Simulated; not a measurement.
Bulk crystal (Ti2O) after relaxation:

```
Ti O
1.0
     2.97897    0.00000    0.00000
    -1.48949    2.57986    0.00000
     0.00000    0.00000    4.80530
Ti O
2 1
Cartesian
  1.4895 0.8600 1.2790
  0.0000 1.7199 3.5263
  0.0000 0.0000 0.0000
```

Miller indices refer to the conventional cell of P-3m1 (No. 164), a = 2.979 Å, b = 2.979 Å, c = 4.805 Å, α = 90.00°, β = 90.00°, γ = 120.00°.

The (100) slab of 15 planes, 12.0 Å thick with 15 Å of vacuum as cut; outer planes Ti (top) and Ti (bottom).

Computed with DFT PBE, scalar-relativistic, plane waves, PAW. Plane waves to 420 eV, a k mesh through Γ of 12×7×1 on the computed 15-atom cell and Gaussian smearing (0.10 eV); no spin polarisation. The cell repeats along c with a dipole correction in the vacuum.

With the atoms at the bulk's places:

```yaml
Surface_energy_mean_of_both_faces: 2.89 J/m²
Work_function: 3.75 eV
```

Task: What changes when all atoms relax within this surface cell and its symmetry?

Result: The energy falls by 0.288 J/m² a face, and the largest move is 0.22 Å.

```
Surface energy (mean of both faces) : 2.60 J/m²
Work function                       : 3.63 eV
```

```csv
plane (bottom to top),atoms,"spacing to next, bulk (Å)",relaxed (Å),change (%)
1,Ti,0.860,0.571,-33.6
2,O,0.860,0.806,-6.3
3,Ti,0.860,1.020,+18.6
4,Ti,0.860,0.837,-2.7
5,O,0.860,0.805,-6.4
6,Ti,0.860,0.924,+7.5
7,Ti,0.860,0.838,-2.6
8,O,0.860,0.838,-2.6
9,Ti,0.860,0.924,+7.5
10,Ti,0.860,0.805,-6.4
11,O,0.860,0.837,-2.7
12,Ti,0.860,1.020,+18.6
13,Ti,0.860,0.806,-6.3
14,O,0.860,0.571,-33.6
15,Ti,,,
```

Spin polarisation was left out, and a magnetic state may lie lower.

Wall-clock times, where recorded: PBE single point (2 runs, 3 to 15 atoms), 21 to 88 s each on 1 to 2 threads; PBE cell relaxation (3 atoms), 66 s on one thread; PBE relaxation (15 atoms), 13 min on 2 threads. They ran on AMD EPYC 7R43 (Zen 3) or Intel Xeon Platinum 8259CL (Skylake/Cascade Lake). This isn't a like-for-like benchmark. The hosts were shared with other jobs. The program was a development build.
